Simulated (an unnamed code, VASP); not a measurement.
## One calculation of CsI, two programs

File INCAR:

```
ALGO = Normal ; EDIFF = 1E-7
ENCUT = 520 ; GGA = PS
ISIF = 2 ; ISMEAR = 0
ISYM = 0 ; LASPH = True
LCHARG = False ; LREAL = Auto
LWAVE = False ; NBANDS = 78
NELM = 100 ; PREC = Accurate
SIGMA = 0.1
```

KPOINTS

```
k-points
0
Gamma
  1 1 1
```

POSCAR

```
CsI
1.0
   -7.8101625040     -7.8101625040      0.0000000000
    0.0000000000     -7.8101625040      7.8101625040
   -7.8101625040      0.0000000000      7.8101625040
Cs I
8 8
Direct
    0.5000000000      0.0000000000      0.0000000000
    0.0000000000      0.0000000000      0.0000000000
    0.5000000000      0.5000000000      0.0000000000
    0.0000000000      0.5000000000      0.0000000000
    0.5000000000      0.0000000000      0.5000000000
    0.0000000000      0.0000000000      0.5000000000
    0.5000000000      0.5000000000      0.5000000000
    0.0000000000      0.5000000000      0.5000000000
    0.7500000000      0.2500000000      0.2500000000
    0.2500000000      0.2500000000      0.2500000000
    0.7500000000      0.7500000000      0.2500000000
    0.2500000000      0.7500000000      0.2500000000
    0.7500000000      0.2500000000      0.7500000000
    0.2500000000      0.2500000000      0.7500000000
    0.7500000000      0.7500000000      0.7500000000
    0.2500000000      0.7500000000      0.7500000000
```

Input for the unnamed code:

```yaml
crystal:
  lattice:
    - [-7.810162504, -7.810162504, 0.0]
    - [0.0, -7.810162504, 7.810162504]
    - [-7.810162504, 0.0, 7.810162504]
  atoms:
    - { symbol: Cs, position: [0.5, 0.0, 0.0] }
    - { symbol: Cs, position: [0.0, 0.0, 0.0] }
    - { symbol: Cs, position: [0.5, 0.5, 0.0] }
    - { symbol: Cs, position: [0.0, 0.5, 0.0] }
    - { symbol: Cs, position: [0.5, 0.0, 0.5] }
    - { symbol: Cs, position: [0.0, 0.0, 0.5] }
    - { symbol: Cs, position: [0.5, 0.5, 0.5] }
    - { symbol: Cs, position: [0.0, 0.5, 0.5] }
    - { symbol: I, position: [0.75, 0.25, 0.25] }
    - { symbol: I, position: [0.25, 0.25, 0.25] }
    - { symbol: I, position: [0.75, 0.75, 0.25] }
    - { symbol: I, position: [0.25, 0.75, 0.25] }
    - { symbol: I, position: [0.75, 0.25, 0.75] }
    - { symbol: I, position: [0.25, 0.25, 0.75] }
    - { symbol: I, position: [0.75, 0.75, 0.75] }
    - { symbol: I, position: [0.25, 0.75, 0.75] }
  symmetry: { detect: false }
basis:
  ecutwfc: 420
kpoints:
  mp_grid: { grid: [1, 1, 1], shift: [0.0, 0.0, 0.0] }
hamiltonian:
  xc: pbesol
scf:
  occupations: { method: gaussian, width: 0.1 }
output:
  forces: true
  stress: true
  eigenvalues: true
```

Alike in both runs: task single point; functional PBEsol; k mesh 1 × 1 × 1; occupations gaussian, width 0.1 eV; no spin polarisation.

```csv
,VASP,unnamed code
version,VASP 6.6.1,unnamed code
potentials or method,"VASP PAW PBE potentials, release 64 (Cs_sv, I)","scalar-relativistic, plane waves, PAW"
plane-wave cutoff (eV),520,420
valence electrons in the cell,128,208
```

|  | VASP | unnamed code | unnamed code less VASP |
| --- | --- | --- | --- |
| gap on the k mesh at the Fermi level (eV) | 3.76 | 3.77 | +0.011 |
| least direct gap on the mesh (eV) | 3.76 | 3.77 | +0.011 |
| pressure (GPa) | -0.3 | -0.4 | -0.03 |

The functional is the same, so the differences come from potentials, cutoffs and numerics. The two sets of potentials don't hold the same shells in valence.

Caveats: the k mesh is coarse (spacing up to 0.70 Å⁻¹), so the values aren't converged; the PAW data sets were made with another functional, which shifts forces and pressure a little (VASP); spin-orbit coupling is left out, which moves the levels of the heavy elements; an odd mesh through Γ misses points on the zone boundary, where band edges often lie.

Cost of the runs:

|  | unnamed code | VASP |
| --- | --- | --- |
| wall time | 3.5 s | not given |
| run on | 4 threads | 1 core |
| processor | not recorded | Intel Xeon Platinum 8175M (Skylake/Cascade Lake) |
| launch command | `dft run input.yaml --threads 4 --pin off --max-ram 5120MiB --backend cpu --events-out ev --progress --plain --runs-dir out` | `mpirun -np 1 vasp_gam > vasp.out` |

Each run was timed once on a shared host, so it is rough. A run may also have computed things that aren't shown. The unnamed code was a development build.
